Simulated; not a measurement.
# TaRu (Pm-3m): a series of runs

Aim: see how the results for TaRu move with the level of theory and the settings. Levels: r2SCAN, HSE06, PBE0, r2SCAN0. Tasks: projected density of states.

All numbers are computed with an electronic-structure code; they aren't measurements. Logs are shortened: lines on timing, memory, paths and dates and some standing lists are left out, and cuts for length are marked.

**1. The crystal as given**

The structure is cubic, space group Pm-3m (No. 221). The conventional cell has a = 3.187 Å, b = 3.187 Å, c = 3.187 Å, α = 90.00°, β = 90.00°, γ = 90.00°. Ta (site symmetry m-3m) is surrounded by 8 Ru at 2.76 Å. Around Ru (site symmetry m-3m) lie 8 Ta at 2.76 Å.

**2. Projected density of states, r2SCAN**

Contents of input.yaml:

```yaml
crystal:
  lattice:
    - [3.187, 0.0, 0.0]
    - [0.0, 3.187, 0.0]
    - [0.0, 0.0, 3.187]
  atoms:
    - { symbol: Ta, position: [0.5, 0.5, 0.5] }
    - { symbol: Ru, position: [0.0, 0.0, 0.0] }
hamiltonian:
  xc: r2scan
  pseudopotentials: { kind: paw }
kpoints:
  mp_grid: { grid: [5, 5, 5] }
scf:
  occupations: { method: fermi_dirac, width: 0.05 }
  n_extra_bands: 6
output:
  forces: true
  stress: true
  eigenvalues: true
  dos: { projected: true, de: 0.05, nscf_kmesh: { grid: [8, 8, 8] } }
```

Potentials or basis: built-in PAW.

The run is started by

```bash
dft run input.yaml --threads 2 --pin off --max-ram 5632MiB --backend cpu --events-out ev --progress --plain --runs-dir out
```

What it wrote:

```text
Warning: RAYON_NUM_THREADS=2 ignored (pool sized by the plan → 2); use --threads N
scf.n_extra_bands = 6 over 15 filled bands (N_el = 29.0): the run solves 21 bands
Engine: dft, x86_64-unknown-linux-gnu
Pseudopotentials: kind: paw
Pseudopotential: Ta, paw, valence charge 13, recommended cutoff 500 eV (meta_gga), Ta.paw
Pseudopotential: Ru, paw, valence charge 16, recommended cutoff 500 eV (meta_gga), Ru.paw
Functional definition: r2SCAN
  parameter k0 = 0.174
  parameter k1 = 0.065
  parameter a1 = 4.9479
  exchange = r2scan_x(k0 = k0, k1 = k1, a1 = a1)
  correlation = r2scan_c
Crystal: 2 atoms, lattice volume = 32.370 Å³
Basis set: ecut = 500 eV, 799 PW (Γ), exchange–correlation on 96×96×96 points (64 copies of the dense FFT grid, shifted against one another)
Bands: 21, of which v1, the nominal top of the filled ones, is band 15 counted from 1 (14 counted from 0)
Symmetry: 48 space group operations
Space group: Pm-3m (ITA 221), of the structure as read, at distance tolerance 3.2e-5 Å
k-points: 10 of 125
Non-local potential: Ta, projectors of the file, l = 0: 3, l = 1: 2, l = 2: 2, l = 3: 1
Non-local potential: Ru, projectors of the file, l = 0: 3, l = 1: 2, l = 2: 2, l = 3: 1
PAW form: soft (Blöchl's): semilocal exchange-correlation on the pseudo side does not see the compensation charge
PAW frozen core: Ta, regenerated for the run's functional (the file was generated under x = pbe(κ = 0.804, μ = 0.2195149727645171), c = pbe(β = 0.06672455060314922))
PAW frozen core: Ru, regenerated for the run's functional (the file was generated under x = pbe(κ = 0.804, μ = 0.2195149727645171), c = pbe(β = 0.06672455060314922))
PAW one-centre angular grid: Ta, 590 points (default); XC on 160 Gauss nodes
PAW one-centre angular grid: Ru, 590 points (default); XC on 160 Gauss nodes
Initial density: superposition of atomic densities (neutral atoms: chi_scale 0, normalization atom), corrected by the library's trained network
Initial wavefunctions: pseudopotential atomic-orbital guess
Functional: x = r2scan, c = r2scan; τ floored in thin density (d = 2e-4 eV/Å³)
SCF iter   1: F=—  HF=-15835.652572 eV  |F-HF|=—  |Δ(HF+E_count)|=         —  Δρ=8.27e-3  dr2=6.72e-3  dr2_τ=2.88e-2  ethr=1.77e-3  ⟨swp⟩=5.7  Hψ=980  notcnv=0
preconditioner: auto → none  [metal: Δε(μ)=0.057 eV  Ē_g=7.740 eV  σ=0.050 eV  W_gap=0.27  n_scr=6 (ndim 8)  ℏωp=23.5 eV  f_vac=0.000  D(μ)=3.36/eV (n_scr^D=32)  sad-step TF]
SCF iter   2: F=—  HF=-15835.668588 eV  |F-HF|=—  |Δ(HF+E_count)|=   1.60e-2  Δρ=5.04e-3  dr2=5.87e-3  dr2_τ=2.59e-4  ethr=2.32e-5  ⟨swp⟩=2.0  Hψ=496  notcnv=0  defer=4
SCF iter   3: F=—  HF=-15835.676516 eV  |F-HF|=—  |Δ(HF+E_count)|=   7.93e-3  Δρ=1.19e-2  dr2=7.93e-2  dr2_τ=5.49e-3  ethr=2.02e-5  ⟨swp⟩=2.2  Hψ=348  notcnv=0  defer=4  recentre
SCF iter   4: F=—  HF=-15835.668819 eV  |F-HF|=—  |Δ(HF+E_count)|=   7.70e-3  Δρ=1.83e-3  dr2=3.34e-4  dr2_τ=5.35e-5  ethr=2.02e-5  ⟨swp⟩=2.0  Hψ=322  notcnv=0  defer=4
SCF iter   5: F=—  HF=-15835.668949 eV  |F-HF|=—  |Δ(HF+E_count)|=   1.31e-4  Δρ=2.52e-4  dr2=2.50e-5  dr2_τ=2.21e-6  ethr=1.15e-6  ⟨swp⟩=2.1  Hψ=341  notcnv=0  defer=4
SCF iter   6: F=—  HF=-15835.668957 eV  |F-HF|=—  |Δ(HF+E_count)|=   7.67e-6  Δρ=8.18e-5  dr2=3.61e-6  dr2_τ=2.57e-7  ethr=8.63e-8  ⟨swp⟩=1.0  Hψ=207  notcnv=0  defer=4
SCF iter   7: F=-15835.668957 eV  HF=-15835.668957 eV  |F-HF|=1.06e-9  |Δ(HF+E_count)|=   1.42e-7  Δρ=6.97e-6  dr2=9.37e-9  dr2_τ=1.34e-9  ethr=3.45e-10  ⟨swp⟩=5.6  Hψ=876  notcnv=0
SCF 1 converged in 7 iterations: F = -15835.668957 eV  dr2 = 9.37e-9
NSCF: frozen V_eff on 35 k-points
SCF converged after 7 iterations
Free energy (F): -15835.668957 eV
Harris-Foulkes:  -15835.668957 eV  (|F-HF|=1.06e-9)
Internal energy: -15835.642464 eV  (E = F + TS)
E sigma→0 (E₀):  -15835.655711 eV
Entropy (-TS):   -0.026493 eV (-13.246 meV/atom)
Fermi energy:    21.163112 eV
--- Per-component energies (eV) ---
  E_band       = -216.354356
  E_kinetic    = 879.281314
  E_local      = -1960.798516  (includes V_loc(G=0)·N_el)
  E_nonlocal   = 357.148539
  E_hartree    = 657.531522
  E_xc         = -388.199192
  E_vxc        = -488.326458  (∫ρ·V_xc dr)
  E_paw        = -11901.717909  (= ΣΔE_a)
  E_vpaw       = -348.727415  (= ΣTr[D̂ρ^β])
  E_aug_tail   = 0.000167  (compensation charges beyond the density's cutoff)
  E_vtau       = 30.004277  (kinetic-family band-sum trace: ∫τ·v_τ [+ j·A + Jᵃ·Aᵃ] dr)
  E_ewald      = -3477.821154
  E_core_change = -1.067236  (= ΣΔE_core)
  E_smearing   = -0.026493  (= −TS)
  E_closure    = 0.000000  (closes the sum)
  Σ components = -15835.668957   (vs F -15835.668957, Δ=0.00e0)
--- Forces (eV/Å), atoms counted from 1 ---
  atom   1  Ta     0.00000000    -0.00000000     0.00000000
  atom   2  Ru    -0.00000000     0.00000000    -0.00000000
  max |Σ_I F_I| component: 2.12e-29 eV/Å
--- Stress (GPa, compression-positive) ---
       -7.973949       0.000000       0.000000
        0.000000      -7.973949       0.000000
        0.000000       0.000000      -7.973949
  P = ⅓ Tr σ = -7.9739 GPa (-79.739 kbar)
--- Band table (eV; the first three rows and the last of 10) ---
  k-point 0: bands = ["-54.3475", "-49.5763", "-23.5398", "-23.5398", "-23.5398", "-15.2511", "-15.2511", "-15.2511", "11.7872", "14.9641", "14.9641", "18.5430", "18.5430", "18.5430", "22.1423", "22.1423", "25.1674", "25.1674", "25.1674", "29.2685", "29.2685"]
  k-point 1: bands = ["-54.3442", "-49.5731", "-23.5743", "-23.5332", "-23.5332", "-15.3690", "-15.2512", "-15.2512", "12.6688", "15.4218", "15.5744", "18.4720", "18.4720", "18.8202", "21.1690", "22.4359", "23.2080", "23.2080", "24.6114", "27.1280", "32.1931"]
  k-point 2: bands = ["-54.3387", "-49.5679", "-23.6297", "-23.5225", "-23.5225", "-15.5552", "-15.2514", "-15.2514", "14.7689", "16.2847", "16.6426", "18.4655", "18.4655", "19.2120", "19.3897", "21.3248", "21.3248", "22.1467", "23.6218", "25.5811", "36.4473"]
  k-point 9: bands = ["-54.3251", "-49.5434", "-23.6185", "-23.6146", "-23.6146", "-15.4966", "-15.4966", "-15.4862", "16.3510", "16.9159", "16.9159", "17.7997", "17.9609", "17.9609", "21.1222", "21.1222", "24.6615", "24.6615", "27.8930", "29.6510", "30.9205"]
```

Wall time 1.8 s (2 threads of AMD EPYC 7R43 (Zen 3), shared host); peak memory 0.41 GiB.

What came out:

- Free energy: -15835.6690 eV
- Pressure: -8.0 GPa
- Band gap on the k mesh: none (metal or under the smearing width)
- Density of states at the Fermi level: 3.40 states/eV per cell

States per cell in windows of 1 eV (zero at the Fermi level; states under -8 eV left out):
```csv
from (eV),total,Ru 4d,Ta 5d,Ta 6s,Ru 5s,Ta 5p
-8.0,0.22,0.01,0.01,0.10,0.09,0.00
-7.0,0.74,0.20,0.13,0.24,0.15,0.01
-6.0,2.00,0.99,0.63,0.21,0.14,0.01
-5.0,2.36,1.45,0.74,0.02,0.11,0.02
-4.0,2.90,1.98,0.79,0.02,0.06,0.01
-3.0,3.11,1.97,0.79,0.12,0.11,0.02
-2.0,0.56,0.24,0.17,0.05,0.03,0.00
-1.0,0.69,0.31,0.32,0.02,0.01,0.00
0.0,3.46,1.41,1.83,0.05,0.06,0.00
1.0,2.15,0.58,1.33,0.01,0.13,0.00
2.0,0.93,0.17,0.68,0.02,0.03,0.00
3.0,1.95,0.36,1.47,0.03,0.03,0.00
4.0,0.70,0.10,0.39,0.09,0.04,0.00
5.0,0.76,0.05,0.25,0.17,0.06,0.00
6.0,0.63,0.03,0.12,0.13,0.06,0.00
7.0,0.51,0.02,0.05,0.09,0.06,0.00
```

Caveat: the k mesh is coarse (spacing up to 0.39 Å⁻¹), so the values aren't converged; the PAW data sets come from PBE, with cores solved anew for the run's functional, which leaves a small shift of forces and pressure. Spin-orbit coupling is left out, which matters for the levels of Ta.

**3. Projected density of states, HSE06**

Edit input.yaml of step 2 so:

```diff
@@ -9,3 +9,3 @@
 hamiltonian:
-  xc: r2scan
+  xc: hse06
   pseudopotentials: { kind: paw }
@@ -20,2 +20,2 @@
   eigenvalues: true
-  dos: { projected: true, de: 0.05, nscf_kmesh: { grid: [8, 8, 8] } }
+  dos: { projected: true, de: 0.05 }
```

Potentials or basis: built-in PAW.

The run is started by

```bash
dft run input.yaml --threads 2 --pin off --max-ram 5632MiB --backend cpu --events-out ev --progress --plain --runs-dir out
```

Run time: 17 s. Hardware: 2 threads of AMD EPYC 7R43 (Zen 3), shared host; peak memory 0.99 GiB.

It converged, with:

| Property | Result |
| --- | --- |
| Free energy | -15813.8270 eV |
| Pressure | -10.1 GPa |
| Band gap on the k mesh | none (metal or under the smearing width) |
| Density of states at the Fermi level | 2.66 states/eV per cell |

Levels at points of the mesh, in eV from the Fermi level:
| k point | band 12 | band 13 | band 14 | band 15 | band 16 | band 17 |
| --- | --- | --- | --- | --- | --- | --- |
| (0.00, 0.00, 0.00) | -3.33 | -3.33 | -3.33 | 1.19 | 1.19 | 4.27 |

States per cell in windows of 0.5 eV (zero at the Fermi level; states under -8 eV left out):
```csv
from (eV),total,Ru 4d,Ta 5d,Ta 6s,Ru 5s,Ta 5p,Ta 5s
-8.0,0.20,0.03,0.02,0.08,0.06,0.00,0.00
-7.5,0.64,0.21,0.11,0.19,0.10,0.01,0.01
-7.0,0.76,0.36,0.16,0.15,0.07,0.01,0.00
-6.5,0.85,0.46,0.31,0.03,0.05,0.01,0.00
-6.0,1.34,0.68,0.49,0.02,0.12,0.01,0.00
-5.5,1.21,0.85,0.32,0.00,0.01,0.01,0.00
-5.0,1.58,1.12,0.40,0.00,0.02,0.01,0.00
-4.5,0.99,0.70,0.24,0.01,0.02,0.00,0.00
-4.0,1.51,1.08,0.33,0.02,0.04,0.01,0.00
-3.5,1.58,0.87,0.45,0.10,0.06,0.01,0.00
-3.0,0.80,0.43,0.20,0.05,0.05,0.00,0.00
-2.5,0.21,0.09,0.04,0.02,0.03,0.00,0.00
-2.0,0.08,0.03,0.02,0.01,0.01,0.00,0.00
-1.5,0.08,0.03,0.05,0.00,0.00,0.00,0.00
-1.0,0.19,0.06,0.13,0.00,0.00,0.00,0.00
-0.5,0.65,0.26,0.37,0.01,0.00,0.00,0.00
0.0,2.25,0.96,1.15,0.04,0.02,0.00,0.00
0.5,1.12,0.39,0.62,0.02,0.03,0.00,0.00
1.0,1.32,0.37,0.83,0.01,0.08,0.00,0.00
1.5,0.70,0.16,0.48,0.01,0.04,0.00,0.00
2.0,0.44,0.09,0.30,0.01,0.02,0.00,0.00
2.5,0.51,0.09,0.37,0.01,0.02,0.00,0.00
3.0,0.92,0.16,0.70,0.02,0.02,0.00,0.00
3.5,0.98,0.16,0.77,0.02,0.01,0.00,0.00
4.0,0.32,0.07,0.19,0.03,0.01,0.00,0.00
4.5,0.30,0.04,0.13,0.06,0.01,0.00,0.00
5.0,0.38,0.02,0.14,0.09,0.03,0.00,0.00
5.5,0.37,0.02,0.11,0.09,0.03,0.00,0.00
6.0,0.36,0.01,0.09,0.08,0.04,0.00,0.00
6.5,0.38,0.01,0.07,0.07,0.04,0.00,0.00
7.0,0.31,0.01,0.05,0.03,0.04,0.00,0.00
7.5,0.20,0.00,0.03,0.02,0.05,0.00,0.00
```

Caveat: the k mesh is coarse (spacing up to 0.39 Å⁻¹), so the values aren't converged, least of all with exact exchange; the PAW data sets come from PBE, with cores solved anew for the run's functional, which leaves a small shift of forces and pressure; the thresholds are loose for stress. The run has no spin-orbit coupling, so splittings on Ta are missing.

**4. Projected density of states, PBE0**

Edit input.yaml of step 3 so:

```diff
@@ -9,3 +9,3 @@
 hamiltonian:
-  xc: hse06
+  xc: pbe0
   pseudopotentials: { kind: paw }
```

The run is started by

```bash
dft run input.yaml --threads 2 --pin off --max-ram 5632MiB --backend cpu --events-out ev --progress --plain --runs-dir out
```

It took 15 s on 2 threads of AMD EPYC 7R43 (Zen 3), shared host; peak memory 0.99 GiB.

It converged, with:

| Property | Result |
| --- | --- |
| Free energy | -15810.8516 eV |
| Pressure | -9.6 GPa |
| Band gap on the k mesh | none (metal or under the smearing width) |
| Density of states at the Fermi level | 1.46 states/eV per cell |

Levels at points of the mesh, in eV from the Fermi level:
| k point | band 12 | band 13 | band 14 | band 15 | band 16 | band 17 |
| --- | --- | --- | --- | --- | --- | --- |
| (0.00, 0.00, 0.00) | -3.68 | -3.68 | -3.68 | 1.65 | 1.65 | 4.68 |

States per cell in windows of 0.5 eV (zero at the Fermi level; states under -8 eV left out):
```tsv
from (eV)	total	Ru 4d	Ta 5d	Ta 6s	Ru 5s	Ta 5p	Ta 5s
-8.0	0.49	0.15	0.08	0.15	0.08	0.00	0.01
-7.5	0.83	0.36	0.16	0.20	0.09	0.01	0.01
-7.0	0.69	0.37	0.24	0.03	0.04	0.00	0.00
-6.5	1.36	0.69	0.51	0.02	0.11	0.01	0.00
-6.0	0.79	0.49	0.25	0.00	0.03	0.01	0.00
-5.5	1.84	1.32	0.47	0.00	0.02	0.01	0.00
-5.0	1.11	0.78	0.29	0.01	0.02	0.00	0.00
-4.5	1.13	0.80	0.26	0.02	0.03	0.01	0.00
-4.0	1.72	1.06	0.46	0.08	0.06	0.01	0.00
-3.5	1.15	0.65	0.30	0.06	0.05	0.01	0.00
-3.0	0.34	0.16	0.07	0.03	0.03	0.00	0.00
-2.5	0.10	0.03	0.02	0.02	0.02	0.00	0.00
-2.0	0.05	0.02	0.03	0.00	0.00	0.00	0.00
-1.5	0.08	0.03	0.05	0.00	0.00	0.00	0.00
-1.0	0.16	0.05	0.11	0.00	0.00	0.00	0.00
-0.5	0.44	0.20	0.23	0.01	0.00	0.00	0.00
0.0	1.19	0.50	0.63	0.02	0.01	0.00	0.00
0.5	1.66	0.67	0.87	0.03	0.02	0.00	0.00
1.0	0.98	0.32	0.57	0.02	0.03	0.00	0.00
1.5	1.26	0.34	0.80	0.01	0.08	0.00	0.00
2.0	0.60	0.14	0.41	0.01	0.03	0.00	0.00
2.5	0.43	0.09	0.29	0.01	0.02	0.00	0.00
3.0	0.55	0.10	0.41	0.01	0.02	0.00	0.00
3.5	1.05	0.18	0.80	0.02	0.02	0.00	0.00
4.0	0.80	0.13	0.62	0.02	0.01	0.00	0.00
4.5	0.30	0.06	0.17	0.03	0.01	0.00	0.00
5.0	0.32	0.04	0.13	0.07	0.02	0.00	0.00
5.5	0.37	0.02	0.13	0.09	0.03	0.00	0.00
6.0	0.36	0.02	0.11	0.09	0.03	0.00	0.00
6.5	0.36	0.01	0.08	0.08	0.04	0.00	0.00
7.0	0.38	0.01	0.06	0.07	0.04	0.00	0.00
7.5	0.29	0.01	0.04	0.03	0.04	0.00	0.00
```

Caveat: the k mesh is coarse (spacing up to 0.39 Å⁻¹), so the values aren't converged, least of all with exact exchange; the PAW data sets come from PBE, with cores solved anew for the run's functional, which leaves a small shift of forces and pressure; the thresholds are loose for stress.

**5. Projected density of states, r2SCAN0**

Edit input.yaml of step 4 so:

```diff
@@ -9,3 +9,3 @@
 hamiltonian:
-  xc: pbe0
+  xc: r2scan0
   pseudopotentials: { kind: paw }
```

The run is started by

```bash
dft run input.yaml --threads 2 --pin off --max-ram 5632MiB --backend cpu --events-out ev --progress --plain --runs-dir out
```

It took 22 s on 2 threads of AMD EPYC 7R43 (Zen 3), shared host; peak memory 1.3 GiB.

Results (log left out):

```
Free energy                          : -15829.7119 eV
Pressure                             : -12.2 GPa
Band gap on the k mesh               : none (metal or under the smearing width)
Density of states at the Fermi level : 1.43 states/eV per cell
```

Levels at points of the mesh, in eV from the Fermi level:
| k point | band 11 | band 12 | band 13 | band 14 | band 15 | band 16 | band 17 | band 18 |
| --- | --- | --- | --- | --- | --- | --- | --- | --- |
| (0.00, 0.00, 0.00) | -7.63 | -3.86 | -3.86 | -3.86 | 1.70 | 1.70 | 4.74 | 4.74 |

States per cell in windows of 0.5 eV (zero at the Fermi level; states under -8 eV left out):
| from (eV) | total | Ru 4d | Ta 5d | Ta 6s | Ru 5s | Ta 5p | Ta 5s |
| --- | --- | --- | --- | --- | --- | --- | --- |
| -8.0 | 0.71 | 0.25 | 0.12 | 0.21 | 0.11 | 0.01 | 0.01 |
| -7.5 | 0.68 | 0.34 | 0.15 | 0.12 | 0.05 | 0.01 | 0.00 |
| -7.0 | 0.86 | 0.46 | 0.32 | 0.02 | 0.05 | 0.01 | 0.00 |
| -6.5 | 1.30 | 0.66 | 0.48 | 0.02 | 0.12 | 0.01 | 0.00 |
| -6.0 | 1.15 | 0.82 | 0.30 | 0.00 | 0.01 | 0.01 | 0.00 |
| -5.5 | 1.54 | 1.10 | 0.39 | 0.00 | 0.02 | 0.01 | 0.00 |
| -5.0 | 1.00 | 0.71 | 0.25 | 0.01 | 0.02 | 0.00 | 0.00 |
| -4.5 | 1.29 | 0.93 | 0.28 | 0.02 | 0.03 | 0.01 | 0.00 |
| -4.0 | 1.62 | 0.93 | 0.45 | 0.09 | 0.06 | 0.01 | 0.00 |
| -3.5 | 0.95 | 0.53 | 0.24 | 0.05 | 0.05 | 0.01 | 0.00 |
| -3.0 | 0.27 | 0.12 | 0.05 | 0.02 | 0.03 | 0.00 | 0.00 |
| -2.5 | 0.08 | 0.03 | 0.01 | 0.01 | 0.02 | 0.00 | 0.00 |
| -2.0 | 0.04 | 0.01 | 0.03 | 0.00 | 0.00 | 0.00 | 0.00 |
| -1.5 | 0.08 | 0.03 | 0.05 | 0.00 | 0.00 | 0.00 | 0.00 |
| -1.0 | 0.15 | 0.05 | 0.10 | 0.00 | 0.00 | 0.00 | 0.00 |
| -0.5 | 0.36 | 0.16 | 0.19 | 0.00 | 0.00 | 0.00 | 0.00 |
| 0.0 | 1.03 | 0.44 | 0.54 | 0.02 | 0.00 | 0.00 | 0.00 |
| 0.5 | 1.74 | 0.72 | 0.90 | 0.03 | 0.02 | 0.00 | 0.00 |
| 1.0 | 0.96 | 0.33 | 0.53 | 0.02 | 0.02 | 0.00 | 0.00 |
| 1.5 | 1.29 | 0.36 | 0.81 | 0.01 | 0.07 | 0.00 | 0.00 |
| 2.0 | 0.69 | 0.16 | 0.46 | 0.01 | 0.04 | 0.00 | 0.00 |
| 2.5 | 0.43 | 0.09 | 0.29 | 0.01 | 0.02 | 0.00 | 0.00 |
| 3.0 | 0.49 | 0.09 | 0.35 | 0.01 | 0.02 | 0.00 | 0.00 |
| 3.5 | 0.85 | 0.14 | 0.64 | 0.02 | 0.02 | 0.00 | 0.00 |
| 4.0 | 1.04 | 0.17 | 0.82 | 0.02 | 0.01 | 0.00 | 0.00 |
| 4.5 | 0.34 | 0.07 | 0.21 | 0.02 | 0.01 | 0.00 | 0.00 |
| 5.0 | 0.27 | 0.05 | 0.12 | 0.05 | 0.01 | 0.00 | 0.00 |
| 5.5 | 0.36 | 0.02 | 0.14 | 0.09 | 0.03 | 0.00 | 0.00 |
| 6.0 | 0.36 | 0.02 | 0.12 | 0.09 | 0.03 | 0.00 | 0.00 |
| 6.5 | 0.36 | 0.01 | 0.09 | 0.08 | 0.03 | 0.00 | 0.00 |
| 7.0 | 0.36 | 0.01 | 0.07 | 0.07 | 0.04 | 0.00 | 0.00 |
| 7.5 | 0.35 | 0.01 | 0.06 | 0.05 | 0.03 | 0.00 | 0.00 |

Caveat: the k mesh is coarse (spacing up to 0.39 Å⁻¹), so the values aren't converged, least of all with exact exchange; the PAW data sets come from PBE, with cores solved anew for the run's functional, which leaves a small shift of forces and pressure; the thresholds are loose for stress. The run has no spin-orbit coupling, so splittings on Ta are missing.

**6. Overview**

```csv
level,cutoff (eV),gap on the mesh (eV),pressure (GPa)
r2SCAN,500,none,-8.0
HSE06,420,none,-10.1
PBE0,420,none,-9.6
r2SCAN0,500,none,-12.2
```

Alike in all rows: task projected density of states; potentials or basis built-in PAW; no spin polarisation; cell as given; k mesh 5 × 5 × 5; smearing fermi-dirac 0.05 eV; the mesh is coarse, so values aren't converged.

Caveats: all runs use coarse meshes; the PAW data sets come from PBE, with cores solved anew for the run's functional, which leaves a small shift of forces and pressure; the thresholds are loose for stress (some runs).

Total energies depend on the potentials used, so only differences within one code and one set of settings carry meaning.
